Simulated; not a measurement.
The system is Sn2Ir.

```
Ir Sn
1.0
     0.00000    3.16900    3.16900
     3.16900    0.00000    3.16900
     3.16900    3.16900    0.00000
Ir Sn
1 2
Direct
  0.00000 0.00000 0.00000
  0.75000 0.75000 0.75000
  0.25000 0.25000 0.25000
```

Base run:

| Quantity | Value |
| --- | --- |
| Program | unnamed code |
| Functional | r2SCAN |
| Potentials or basis | built-in PAW |
| Cutoff | 500 eV (not typed: the program's choice for these potentials) |
| k mesh | 7 × 7 × 7 |
| Occupations | fermi-dirac, width 0.05 eV |
| Spin | no spin polarisation |

Its results: band gap on the k mesh none (metal or under the smearing width); pressure 1.6 GPa.

Problem. The run is repeated on the same cell with these changes: functional from r2SCAN to PBE; cutoff from 500 eV (not typed: the program's choice for these potentials) to 420 eV (not typed: the program's choice for these potentials); occupations from fermi-dirac, width 0.05 eV to gaussian, width 0.012 eV. What comes out?

Solution. Band gap on the k mesh none (metal or under the smearing width); pressure 5.2 GPa.

Caveats: spin-orbit coupling is left out, which moves the levels of the heavy elements (some runs); the PAW data sets come from PBE, with cores solved anew for the run's functional, which leaves a small shift of forces and pressure (some runs).

Wall-clock times with 3 atoms in the input: PBE single point, 1.8 s; r2SCAN band structure, 11 s. They ran on one thread of Intel Xeon at 2.3 GHz. Launch command: `dft run input.yaml --threads 1 --pin off --max-ram 3584MiB --backend cpu --events-out ev --progress --plain --runs-dir out`. This isn't a like-for-like benchmark. The hosts were shared with other jobs. The program was a development build.
